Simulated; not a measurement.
Ti2CN:

```
Ti N C
1.0
     1.51362    0.87389    4.95553
    -1.51362    0.87389    4.95553
     0.00000   -1.74778    4.95553
Ti N C
2 1 1
Direct
  0.25077 0.25077 0.25077
  0.74923 0.74923 0.74923
  0.50000 0.50000 0.50000
  0.00000 0.00000 0.00000
```

The cell comes from a database or a generator and needn't be the stable form of this composition.

Base run:

- Program: an electronic-structure code
- Functional: PBEsol
- Potentials or basis: built-in PAW
- Cutoff: 420 eV (not typed: the program's choice for these potentials)
- k mesh: 10 × 10 × 10
- Occupations: fermi-dirac, width 0.05 eV
- Spin: no spin polarisation
- Hubbard terms: Ti d U = 5 eV

Its results: band gap on the k mesh none (metal or under the smearing width); pressure 0.6 GPa; largest force 0.042 eV/Å.

Problem. After a change of settings the same cell gave: band gap on the k mesh none (metal or under the smearing width); pressure -5.4 GPa; largest force 0.074 eV/Å. Which change was it?
A. hubbard terms from Ti d U = 5 eV to Ti d U = 1 eV
B. hubbard terms from Ti d U = 5 eV to none; hubbard projectors from ortho-atomic (the default) to none
C. hubbard terms from Ti d U = 5 eV to Ti d U = 3 eV

Solution. A.

Caveats: U without spin polarisation on a metal has little footing; the PAW data sets come from PBE, with cores solved anew for the run's functional, which leaves a small shift of forces and pressure; the density of states is complete only up to the lowest level of the last band computed.

Time and hardware: 8 timed runs behind this (inputs of 4 atoms) took 8 to 11 s of wall time each (median 11 s), on 2 threads of Arm Neoverse V2. Launch command: `dft run input.yaml --threads 2 --pin off --max-ram 5632MiB --backend cpu --events-out ev --progress --plain --runs-dir out`. The hosts were shared, and the program was a development build.
